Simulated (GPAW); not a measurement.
Runs of GPAW 26.7.0 on HfTe2. It takes space group P-3m1 (No. 164, trigonal). The conventional cell has a = 3.992 Å, b = 3.992 Å, c = 7.032 Å, α = 90.00°, β = 90.00°, γ = 120.00°. Around Hf (site symmetry -3m) lie 6 Te at 2.89 Å. Around Te (site symmetry 3m) lie 3 Hf at 2.89 Å. The cell is a database's computed one.

```csv
task,level,potentials or basis,spin,cell,k mesh,optimizer,fmax,max steps,convergence,band path,pressure (GPa),largest force (eV/Å)
relaxation of cell and atoms,LDA,"the program's PAW data sets (release 1.2.1) made for this functional, pw",off,relaxed,8 × 8 × 4,BFGS,0.02 eV/Å,40,density=1e-05 forces=0.0001,-,0.0,-
band structure,PBEsol,"PAW data sets generated in the run's folder for this functional, pw",off,as given,8 × 8 × 4,-,-,-,-,"GMKGALHA,LM,KH",-2.2,0.03
band structure,r2SCAN,"GPAW PAW data sets (gpaw-data 1.2.1), pw","SOC, no magnetisation",as given,6 × 6 × 3,-,-,-,-,"GMKGALHA,LM,KH",0.2,0.03
band structure,SOGGA,"PAW data sets generated in the run's folder for this functional, pw","SOC, no magnetisation",as given,6 × 6 × 3,-,-,-,-,"GMKGALHA,LM,KH",-2.3,(a)
```

Alike in all rows: cutoff (eV) 600; smearing fermi-dirac 0.05 eV.

Task: Fill in the values left out.

Result: (a) 0.02.

Caveats: spin-orbit coupling was added after a scalar SCF, so levels and gaps hold it while energy, forces, pressure and moments don't (some runs); the real-space grid changes only in steps as the cell moves (some runs); this functional lacks dispersion, which binds the layers, so the pressure and a relaxed spacing across them are unreliable (some runs); the PAW data sets were made with another functional, which shifts forces and pressure a little (some runs).

Wall time of the runs with 3 atoms in the input: PBEsol band structure, 2.3 min; SOGGA band structure, 2.7 min; r2SCAN band structure, 6.4 min; LDA cell relaxation, 7.2 min. They ran on one thread of Arm Neoverse V1 or Arm Neoverse V2. This isn't a like-for-like benchmark. The hosts were shared, so the times are rough.
